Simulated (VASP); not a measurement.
Input of a VASP 6.6.1 run:

The input INCAR:

```
PREC = Accurate
ENCUT = 520
EDIFF = 1E-6
ISMEAR = 0
SIGMA = 0.1
LREAL = F
LASPH = T
NELM = 100
ALGO = Normal
ISIF = 2
LWAVE = F
LCHARG = F
GGA = PE
IVDW = 12
NBANDS = 11
```

The input KPOINTS:

```
Automatic mesh
0
Gamma
  21 21 10
```

File POSCAR:

```
Si
1.0
    2.3556518402      0.0000000000      0.0000000000
   -1.1778259201      2.0400543361      0.0000000000
    0.0000000000      0.0000000000      4.0194312442
Si
2
Direct
    0.3333333333      0.6666666667      0.2500000000
    0.6666666667      0.3333333333      0.7500000000
```

Potentials or basis: VASP PAW PBE potentials, release 64 (Si).

Launch:

```bash
$ cat potpaw_PBE.64/Si/POTCAR > POTCAR
$ mpirun -np 1 vasp_std > vasp.out
```

Estimate the band gap on the k mesh.

none (metal or under the smearing width).

What does it give for the pressure?

74.5 GPa.

Estimate the dispersion energy per atom.

-0.652 eV.

Stress tensor (GPa, compression positive):
```
74.45  0.00  0.00
 0.00 74.45  0.00
 0.00  0.00 74.64
```

Caveat: the pressure on the cell as given is tens of GPa; pairwise dispersion overbinds metals, which lowers pressure and volume.

Run time: the PBE+D3(BJ) single point behind this (2 atoms in its input) took 18 s (wall time) on one MPI rank of Intel Xeon Platinum 8559C (Emerald Rapids). The host was shared with other jobs, which can slow a run.
